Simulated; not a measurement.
# YSi2Pd2: relaxing the atoms in a fixed cell

The start is YSi2Pd2, a database entry, slightly rescaled. Where does it settle when we relax the atoms in a fixed cell, and what is it like there?

The COD entry's cell or inner coordinates are ideal or old and differ from later refinements, so a difference from it is no clean test against experiment.

Computed, not measured: unnamed code, DFT, PBE, non-collinear spin, plane waves, PAW.

### 1 Geometry

It takes space group I4/mmm (No. 139, tetragonal). The conventional cell has a = 4.122 Å, b = 4.122 Å, c = 9.836 Å, α = 90.00°, β = 90.00°, γ = 90.00°. Y (site symmetry 4/mmm) has 8 Si at 3.16 Å and 8 Pd at 3.21 Å as nearest neighbours. Pd (site symmetry -4m2) has 4 Si at 2.40 Å as nearest neighbours. Si (site symmetry 4mm) is surrounded by 4 Pd at 2.40 Å and 1 Si at 2.46 Å and 4 Y at 3.16 Å.

Symmetry-reduced, conventional setting; the input below types the cell that was run:

```cif
data_structure
_symmetry_space_group_name_H-M 'I4/mmm'
_symmetry_Int_Tables_number 139
_cell_length_a 4.1225
_cell_length_b 4.1225
_cell_length_c 9.8360
_cell_angle_alpha 90.000
_cell_angle_beta 90.000
_cell_angle_gamma 90.000
_cell_volume 167.16
loop_
_atom_site_label
_atom_site_type_symbol
_atom_site_symmetry_multiplicity
_atom_site_Wyckoff_symbol
_atom_site_fract_x
_atom_site_fract_y
_atom_site_fract_z
_atom_site_occupancy
Y1 Y 2 a 0.00000 0.00000 0.00000 1
Pd1 Pd 4 d 0.00000 0.50000 0.25000 1
Si1 Si 4 e 0.00000 0.00000 0.37500 1
```

The first density is read from a saved solution for the starting cell.

### 2 Relaxing

input.yaml

```yaml
crystal:
  lattice:
    - [-2.06124171, 2.06124171, 4.91799779]
    - [2.06124171, -2.06124171, 4.91799779]
    - [2.06124171, 2.06124171, -4.91799779]
  atoms:
    - { symbol: "Y", position: [0.0, 0.0, 0.0] }
    - { symbol: Pd, position: [0.75, 0.25, 0.5], spin: 1, spin_axis: [-0.94957, -0.27258, 0.15498] }
    - { symbol: Pd, position: [0.25, 0.75, 0.5], spin: 1, spin_axis: [0.32543, -0.1482, 0.93388] }
    - { symbol: Si, position: [0.375, 0.375, 0.0] }
    - { symbol: Si, position: [0.625, 0.625, 0.0] }
  symmetry: { tolerance: 0.0003 }
kpoints:
  mp_grid: { grid: [6, 6, 6], shift: [0, 0, 0] }
magnetization:
  noncollinear: true
  spin_orbit: false
scf:
  occupations: { method: fermi_dirac }
  lower_state_search: "off"
hamiltonian:
  pseudopotentials: { kind: paw }
  xc: pbe
basis:
  ecutwfc: 420
  fft_grid_basis: typed
relax:
  max_steps: 40
  f_tol: 0.03
output:
  forces: true
  stress: true
  eigenvalues: true
  bader: true
  populations: true
  elf: true
  write_potential: true
  volumetric_format: npy
  dos:
    e_range: [-12, 8]
    de: 0.05
    projected: { site_lists: { Pd: [Pd], Si: [Si], "Y": ["Y"] } }
    method: { smearing: { sigma: 0.1, scheme: gaussian } }
  write_density: true
checkpoint:
  read: saved_state
```

Launch:

```console
> dft run input.yaml --threads 2 --pin off --max-ram 3584MiB --backend cpu --events-out ev --progress --plain --runs-dir out
```

The program printed, cut to the lines that bear on the results:

```text
Warning: output.stress: scf.convergence.dr2_threshold = 1e-7 eV (the SCF's general default) is looser than the 5e-10 eV advised for a printed stress (1e-10 eV for each atom of the cell: 5). What an SCF threshold leaves in a stress goes as its square root, and in the free energy as the [...]
Warning: checkpoint.read: basis.xc_grid differs: saved 1, current 2 (points along each axis for each point of the dense box; where the key is left out runs that use forces, runs that use the stress, dielectric runs by a finite field, finite-displacement phonons, runs of [...]
Warning: RAYON_NUM_THREADS=2 ignored (pool sized by the plan → 2); use --threads N
[...]
Pseudopotentials: kind: paw
Pseudopotential: Y, paw, valence charge 11, recommended cutoff 420 eV (normal), Y.paw
Pseudopotential: Pd, paw, valence charge 18, recommended cutoff 420 eV (normal), Pd.paw
Pseudopotential: Si, paw, valence charge 4, recommended cutoff 420 eV (normal), Si.paw
Functional definition: PBE
[...]
Crystal: 5 atoms, lattice volume = 83.581 Å³
Basis set: ecut = 420 eV, 1661 PW (Γ), exchange–correlation on 80×80×80 points (8 copies of the dense FFT grid, shifted against one another)
Bands: 66, of which v1, the nominal top of the filled ones, is band 55 counted from 1 (54 counted from 0)
Symmetry: 16 space group operations + 16 with time reversal
Moments: of one size on atoms that these operations exchange, one fixing the others by the rotation that the starting moments gave each, and all in one plane where the starting moments lie in one or along one axis (crystal.symmetry.detect: false holds none)
k-points: 30 of 216
[...]
Starting moments: Σ|m| = 2 μB on 2 of 5 sites; this step starts from the density that it was given
[...]
SCF iter   1: F=—  HF=-19070.618463 eV  |F-HF|=—  |Δ(HF+E_count)|=         —  Δρ=2.49e-3  dr2=9.45e-4  dr2_m=2.31e-4  ethr=1.35e-6  |M|=7.91e-5 ∫|m|=2.97e-3 μB  |m|>n=0.0e0 m-floor=0.0e0 τ_xc=6.6e-4 mc-row=0.0e0  β_m=0.30  ⟨swp⟩=2.7  Hψ=11218  notcnv=0
[...]
spin=Noncollinear: Kerker preconditioning applied to the charge; magnetization (m_x, m_y, m_z) channels mix plain (no charge-response kernel on spin).
[...]
spin-set hold released at iteration 6 (site moments contracting): the magnetisation degrees of freedom join the quasi-Newton model from the next iteration; the mixer history was flushed
[...]
WARN: the starting moments were not kept: the SCF closed with an absolute magnetisation of 2.3e-6 μB, where they sum to 2 μB in size (2 sites). That is at most 0.1 of that sum. Measured as dr2_m measures the in/out step, that magnetisation stands 2.6e-13 eV from none, at or under the [...]
relax step   1: F+E_penalty+E_count = -19070.62322190 eV  Δ(F+E_penalty+E_count) = +0.000e0 eV  max|allowed force component| = 1.419e0 eV/Å  Δτ_max = 0.0000 Å  (11 SCF iters, accepted)
Moments: of one size on atoms that these operations exchange, one fixing the others by the rotation that the starting moments gave each, and all in one plane where the starting moments lie in one or along one axis (crystal.symmetry.detect: false holds none)
[...]
spin=Noncollinear: Kerker preconditioning applied to the charge; magnetization (m_x, m_y, m_z) channels mix plain (no charge-response kernel on spin).
[...]
SCF iter   3: F=—  HF=-19070.728557 eV  |F-HF|=—  |Δ(HF+E_count)|=   3.27e-3  Δρ=4.43e-4  dr2=2.41e-4  dr2_m=2.44e-14  ethr=2.11e-5  |M|=2.37e-7 ∫|m|=4.43e-7 μB  |m|>n=0.0e0 m-floor=0.0e0 τ_xc=1.3e-13 mc-row=0.0e0  β_m=0.61  ⟨swp⟩=2.1  Hψ=2854  notcnv=0  defer=56
```

### 3 More of the same log

Output, continued, cut to the lines that bear on the results:

```text
SCF iter   4: F=—  HF=-19070.728524 eV  |F-HF|=—  |Δ(HF+E_count)|=   3.25e-5  Δρ=2.27e-4  dr2=2.80e-5  dr2_m=1.14e-14  ethr=1.82e-7  |M|=4.78e-8 ∫|m|=1.27e-7 μB  |m|>n=0.0e0 m-floor=0.0e0 τ_xc=4.8e-14 mc-row=0.0e0  β_m=0.81  ⟨swp⟩=13.0  Hψ=15293  notcnv=0
[...]
relax step   2: F+E_penalty+E_count = -19070.72851594 eV  Δ(F+E_penalty+E_count) = -1.053e-1 eV  max|allowed force component| = 5.510e-1 eV/Å  Δτ_max = 0.0526 Å  (5 SCF iters, dr2 threshold 1.00e-4 eV, accepted)
[...]
relax step   3: F+E_penalty+E_count = -19070.74373426 eV  Δ(F+E_penalty+E_count) = -1.522e-2 eV  max|allowed force component| = 7.150e-2 eV/Å  Δτ_max = 0.0307 Å  (5 SCF iters, dr2 threshold 1.90e-5 eV, accepted)
[...]
relax step   4: F+E_penalty+E_count = -19070.74397501 eV  Δ(F+E_penalty+E_count) = -2.407e-4 eV  max|allowed force component| = 1.148e-3 eV/Å  Δτ_max = 0.0034 Å  (4 SCF iters, accepted)
[...]
    - { symbol: Pd, position: [0.75, 0.25, 0.5] }
    - { symbol: Pd, position: [0.25, 0.75, 0.5] }
    - { symbol: Si, position: [0.38312730441180237, 0.38312730441180237, -3.944088114870786e-36] }
    - { symbol: Si, position: [0.6168726955881977, 0.6168726955881977, -1.8623213053675605e-35] }
--- Löwdin populations: 5 sites ---
  site symbol       q [e]
     0      Y     10.7515
     1     Pd     17.2565
     2     Pd     17.2565
     3     Si      4.6269
     4     Si      4.6269
  spilling = 0.008759 (of n_electrons = 55.000000)
--- Bader charges: 5 sites ---
  site symbol  charge [e]  shift [e]  m_x [muB]  m_y [muB]  m_z [muB]
     0      Y      1.6760     0.0000     0.0000     0.0000     0.0000
     1     Pd     -0.8312     0.0024     0.0000     0.0000     0.0000
     2     Pd     -0.8312     0.0024     0.0000     0.0000     0.0000
     3     Si     -0.0069     0.0024     0.0000     0.0000     0.0000
     4     Si     -0.0068     0.0024     0.0000     0.0000     0.0000
  estimated error of the sums over rays = 7.2e-4 e
```

It took 1.8 min on 2 threads of Arm Neoverse V2, shared host; peak memory 0.69 GiB.

The steps of the relaxation:

| step | energy from step 1 (eV/cell) | largest force component (eV/Å) |
| --- | --- | --- |
| 1 | 0.0000 | 1.4189 |
| 2 | -0.1053 | 0.5510 |
| 3 | -0.1205 | 0.0715 |
| 4 | -0.1208 | 0.0011 |

Step 1 is the start.

The largest move, 0.08 Å, is shared by several atoms, Si4 among them.

### 4 Total and projected density of states

Counts of states in windows (eV from the Fermi level; Gaussian smearing of 0.1 eV), total and projected:

| from | to | total | Pd d | Si s | Si p | Y d |
| --- | --- | --- | --- | --- | --- | --- |
| -8.0 | -7.0 | 1.41 | 0.40 | 0.62 | 0.24 | 0.11 |
| -7.0 | -6.0 | 0.17 | 0.09 | 0.00 | 0.07 | 0.01 |
| -6.0 | -5.0 | 3.92 | 2.27 | 0.02 | 1.28 | 0.15 |
| -5.0 | -4.0 | 6.68 | 5.06 | 0.06 | 1.16 | 0.26 |
| -4.0 | -3.0 | 7.65 | 6.25 | 0.10 | 0.85 | 0.28 |
| -3.0 | -2.0 | 3.38 | 2.44 | 0.09 | 0.62 | 0.10 |
| -2.0 | -1.0 | 2.18 | 0.68 | 0.11 | 0.81 | 0.42 |
| -1.0 | 0.0 | 3.08 | 1.09 | 0.07 | 1.00 | 0.74 |
| 0.0 | 1.0 | 1.65 | 0.36 | 0.06 | 0.51 | 0.55 |
| 1.0 | 2.0 | 1.30 | 0.18 | 0.04 | 0.34 | 0.59 |
| 2.0 | 3.0 | 2.17 | 0.16 | 0.19 | 0.29 | 1.23 |

The bands computed are complete only to about 3.3 eV above the Fermi level.

### 5 How the electrons are shared

By element, from the tables in the log (a charge is positive for electrons lost): Löwdin charges also hold the electrons that the projection spills.

| element | atoms | Bader charge (e) | Bader volume (Å³) | Löwdin charge (e) |
| --- | --- | --- | --- | --- |
| Y | 1 | +1.68 | 15.3 | +0.25 |
| Pd | 2 | -0.83 | 18.8 | +0.74 |
| Si | 2 | -0.01 | 15.4 | -0.63 |

Löwdin charges rest on a small set of atomic orbitals that misses 0.9 % of the electrons, so they need not add up to the cell's charge and can differ from Bader's even in sign.

### 6 Maps of the fields

Maps in the plane spanned by a and b at height 0.000 along c (axes of the input's cell), one cell: a runs left to right (17 points from zero), b bottom to top (17 points), 61° apart. Near the nuclei they are pseudo-fields.

Valence density. Ten steps from '0' (0.08 e/Å³) to '9' (3.71 e/Å³), finer at the low end (step k begins (100^(k/10) - 1)/99 of the way up):
```
99963223333211369
89863223443321136
56653233444321013
23332234455432111
12222234443443221
22233334530144332
33334444542035433
33444455554345443
33445434555544443
33345302454444333
22334410354333322
11223443444322222
21112345544322333
53101234443323566
86311233443223689
99631123333223699
99852123333212589
```

ELF. Ten even steps from '0' (0.05) to '9' (0.86):
```
88980133222210089
99971145543221018
58740157776431000
00100257776643110
11112367632354321
23455678624236422
23577788952426632
22577669995237742
22477325999667752
22366242598877753
22246324268765543
11234532367632111
00113466777520010
50001346777510478
98101223455411799
89800122223310898
38950122222210598
```

Atoms within 0.2 Å of the plane, in fractions of a and b: Y at (1.00, 1.00), Si at (0.38, 0.38), Si at (0.62, 0.62).

Scans along the contacts give these minima of the density:

| contact | length (Å) | minimum at (fraction) | density (e/Å³) | ELF |
| --- | --- | --- | --- | --- |
| Si4–Si5 | 2.299 | none clear | – | – |

```
fraction  Si4–Si5
     0.2    0.279
     0.3    0.474
     0.4     0.54
     0.5    0.539
     0.6     0.54
     0.7    0.474
     0.8    0.279
```

(Smooth valence density in e/Å³ at fractions of each contact.)

### 7 Results

| quantity | value |
| --- | --- |
| moves | 3 |
| energy gained | 24.2 meV/atom |
| largest move | 0.08 Å (Si) |
| space group (0.01 Å), before / after | I4/mmm / I4/mmm |
| pressure left in the fixed cell | 4.4 GPa |
| character | metal |
| density of states, mean within 0.25 eV of the Fermi level | 2.6 per eV per cell |
| Bader charges | Y +1.68, Pd -0.83, Si -0.01 e |
| moments | none |

In the fixed cell the largest move of an atom is 0.08 Å; the energy fell by 24.2 meV per atom. The fixed cell still holds a mean pressure of 4.4 GPa, so it would expand if let free. The run held to 16 symmetry operations, so a lower structure without them is not ruled out. Bands cross the Fermi level: a metal; within 0.25 eV of the Fermi level the density of states averages 2.6 per eV per cell, mostly Si p (30 %), Y d (29 %) and Pd d (28 %). Y loses most charge (+1.68 e on average) and Pd gains most (-0.83 e). The state carries no moments.

Keep in mind: the k mesh is coarse for a cell without a gap; the SCF threshold is loose for a stress.
